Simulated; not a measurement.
# Relaxing In2Bi

All numbers below come from an electronic-structure code, DFT PBEsol, scalar-relativistic, plane waves, PAW. Settings: 420 eV cutoff, 12×12×6 k-mesh, Gaussian smearing of 0.10 eV, no spin polarisation.

What was changed: biaxial strain in the a-b plane, c and atoms relaxed: -3.0 %.

Spin–orbit coupling is left out, which can shift energies with elements as heavy as these.

Command:

```bash
dft run input.yaml --threads 1 --pin off --max-ram 2560MiB --backend cpu --events-out ev --progress --plain --runs-dir out
```

Input:

```yaml
crystal:
  lattice:
    - [5.2712717022, 0.0, 0.0]
    - [-2.6356358511, 4.5650552044, 0.0]
    - [0.0, 0.0, 6.6728358786]
  atoms:
    - { symbol: In, position: [0.0, 0.0, 0.0] }
    - { symbol: In, position: [0.0, 0.0, 0.5] }
    - { symbol: In, position: [0.3333333333, 0.6666666667, 0.75] }
    - { symbol: In, position: [0.6666666667, 0.3333333333, 0.25] }
    - { symbol: Bi, position: [0.3333333333, 0.6666666667, 0.25] }
    - { symbol: Bi, position: [0.6666666667, 0.3333333333, 0.75] }
basis:
  ecutwfc: 420
kpoints:
  mp_grid: { grid: [12, 12, 6] }
hamiltonian:
  xc: pbesol
scf:
  occupations: { method: gaussian, width: 0.1 }
output:
  forces: true
  stress: true
  eigenvalues: true
relax:
  adjacent_minimum: "off"
  f_tol: 0.008
  max_steps: 40
  cell: { stress_tol: 0.015, fix: [a, b, gamma] }
```

F is the free energy. Steps run on the plane waves of an earlier cell, but the last one, and at times one on the way, on a freshly chosen basis, so a repeated geometry can differ a little in energy. The held parts of the cell keep their stress, so P needn't end at zero.

Steps:

```
step F − F(1) (eV) largest force component (eV/Å) V (Å³/atom) P (GPa)
   1         0.0000                           0.000       26.762     2.38
   2        -0.0004                           0.000       26.847     2.24
   3        -0.0004                           0.000       26.872     2.20
   4        -0.0005                           0.000       26.872     2.20
```

Relaxed structure:

```cif
data_structure
_symmetry_space_group_name_H-M 'P 1'
_symmetry_Int_Tables_number 1
_cell_length_a 5.2713
_cell_length_b 5.2713
_cell_length_c 6.7003
_cell_angle_alpha 90.000
_cell_angle_beta 90.000
_cell_angle_gamma 120.000
_cell_volume 161.23
loop_
_atom_site_label
_atom_site_type_symbol
_atom_site_fract_x
_atom_site_fract_y
_atom_site_fract_z
_atom_site_occupancy
In1 In 0.00000 0.00000 0.00000 1
In2 In 0.00000 0.00000 0.50000 1
In3 In 0.33333 0.66667 0.75000 1
In4 In 0.66667 0.33333 0.25000 1
Bi1 Bi 0.33333 0.66667 0.25000 1
Bi2 Bi 0.66667 0.33333 0.75000 1
```

It takes space group P6_3/mmc (No. 194, hexagonal). Conventional cell: a = 5.271 Å, b = 5.271 Å, c = 6.700 Å, α = 90.00°, β = 90.00°, γ = 120.00°. In (site symmetry -3m) is surrounded by 8 In at 3.35 to 3.47 Å and 6 Bi at 3.47 Å. Around In (site symmetry -6m2) lie 5 Bi at 3.04 to 3.35 Å and 6 In at 3.47 Å. Bi (site symmetry -6m2) has 11 In at 3.04 to 3.47 Å as nearest neighbours.

The run converged. Time: 110 s on 1 thread of Arm Neoverse V2, with other jobs on the host, peak memory 0.69 GiB.